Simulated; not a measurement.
## Ti₂O: a faulty run and its cure

Intended: Ti₂O, PBEsol, plane waves and PAW. The input:

```yaml
crystal:
  lattice:
    - [2.9193980238, 0.0, 0.0]
    - [-1.4596990119, 2.5282728524, 0.0]
    - [0.0, 0.0, 4.713]
  atoms:
    - { symbol: Ti, position: [0.6666666667, 0.3333333333, 0.27874] }
    - { symbol: Ti, position: [0.3333333333, 0.6666666667, 0.72126] }
    - { symbol: O, position: [0.0, 0.0, 0.0] }
basis:
  ecutwfc: 420
kpoints:
  mp_grid: { grid: [1, 1, 1] }
hamiltonian:
  xc: pbesol
scf:
  occupations: { method: gaussian, width: 0.1 }
output:
  forces: true
  stress: true
  eigenvalues: true
```

Command:

```bash
dft run input.yaml --threads 1 --pin off --max-ram 2560MiB --backend cpu --events-out ev --progress --plain --runs-dir out
```

Output, shortened (HF is the Harris–Foulkes energy, dr2 the density residual in eV):

```text
Crystal: 3 atoms, lattice volume = 34.787 Å³
Basis set: ecut = 420 eV, 687 PW (Γ), exchange–correlation on 40×40×64 points (8 copies of the dense FFT grid, shifted against one another)
Bands: 19, of which v1, the nominal top of the filled ones, is band 15 counted from 1 (14 counted from 0)
Symmetry: 12 space group operations
Space group: P-3m1 (ITA 164), of the structure as read, at distance tolerance 3.3e-5 Å
k-points: 1
PAW frozen core: Ti, regenerated for the run's functional, and the local potential with it (the file was generated under x = pbe(κ = 0.804, μ = 0.2195), c = pbe(β = 0.0667))
PAW frozen core: O, regenerated for the run's functional, and the local potential with it (the file was generated under x = pbe(κ = 0.804, μ = 0.2195), c = pbe(β = 0.0667))
Initial density: superposition of atomic densities, corrected by the library's trained network
SCF iter   1: HF=-5506.208519 eV  Δρ=1.11e-1  dr2=2.74e0
SCF iter   2: HF=-5505.711045 eV  Δρ=5.39e-2  dr2=7.98e-1
SCF iter   3: HF=-5505.616897 eV  Δρ=5.30e-2  dr2=4.43e-1
SCF iter   4: HF=-5505.565030 eV  Δρ=1.61e-2  dr2=5.29e-2
   ...
SCF iter   7: HF=-5505.563784 eV  Δρ=3.96e-4  dr2=3.03e-5
SCF iter   8: HF=-5505.563764 eV  Δρ=7.06e-5  dr2=1.01e-6
SCF iter   9: F=-5505.563764 eV  HF=-5505.563764 eV  Δρ=1.30e-5  dr2=2.60e-8
SCF 1 converged in 9 iterations: F = -5505.563764 eV  dr2 = 2.60e-8
SCF converged after 9 iterations
Free energy (F): -5505.563764 eV
E sigma→0 (E₀):  -5505.488354 eV
Entropy (-TS):   -0.150819 eV (-50.273 meV/atom)
Fermi energy:    16.564202 eV
--- Forces (eV/Å), atoms counted from 1 ---
  atom   1  Ti    -0.00000000    -0.00000000    -1.54182518
  atom   2  Ti     0.00000000     0.00000000     1.54182518
  atom   3  O      0.00000000     0.00000000     0.00000000
--- Stress (GPa, compression-positive) ---
       79.327549       0.000000       0.000000
        0.000000      79.327549       0.000000
        0.000000       0.000000      44.799143
  P = ⅓ Tr σ = 67.8181 GPa (678.181 kbar)
```

**Question.** The run finished without an error. What is wrong all the same?

**Answer.** The fault is one k-point for a metal. One point can't sample a Fermi surface. The cure is a converged mesh.

Mended input, as a difference:

```diff
 kpoints:
-  mp_grid: { grid: [1, 1, 1] }
+  mp_grid: { grid: [18, 18, 10] }
```

Result of the mended run: no gap, a pressure of 4.43 GPa. The faulty run's energy lay 2.08 eV per atom higher.

The mended run took 28 s on 1 thread of Intel(R) Xeon(R) Processor @ 2.50GHz (Skylake/Cascade Lake), with other jobs on the host, peak memory 0.47 GiB.